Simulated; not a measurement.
A run of the program is set up as follows.

The input input.yaml:

```yaml
crystal:
  lattice:
    - [-2.9683150457, 2.9683150457, 4.7856540259]
    - [2.9683150457, -2.9683150457, 4.7856540259]
    - [2.9683150457, 2.9683150457, -4.7856540259]
  atoms:
    - { symbol: Se, position: [0.11295678, 0.125, 0.48795678] }
    - { symbol: Se, position: [0.875, 0.36295678, 0.98795678] }
    - { symbol: Se, position: [0.375, 0.88704322, 0.01204322] }
    - { symbol: Se, position: [0.63704322, 0.625, 0.51204322] }
    - { symbol: Ge, position: [0.0, 0.0, 0.0] }
    - { symbol: Ge, position: [0.75, 0.25, 0.5] }
hamiltonian:
  xc: pbe
  pseudopotentials: { kind: paw }
kpoints:
  mp_grid: { grid: [6, 6, 6] }
scf:
  occupations: { method: fixed }
phonons:
  method: dfpt
  dielectric: true
  rigid_motions: translations
```

Potentials or basis: built-in PAW.

Run with:

```console
$ dft run input.yaml --threads 2 --pin off --max-ram 5632MiB --backend cpu --events-out ev --progress --plain --runs-dir out
```

Problem. Predict the electronic dielectric tensor (diagonal).

Solution. 7.11, 7.11, 7.61.

Problem. What does it give for the Born charges (mean of the diagonal)?

Solution. Se -1.41; Ge +2.82 e.

Problem. Estimate the highest phonon frequency at Γ, LO-TO splitting left out.

Solution. 293 cm⁻¹.

Electronic dielectric tensor:
```
7.11 0.00 0.00
0.00 7.11 0.00
0.00 0.00 7.61
```
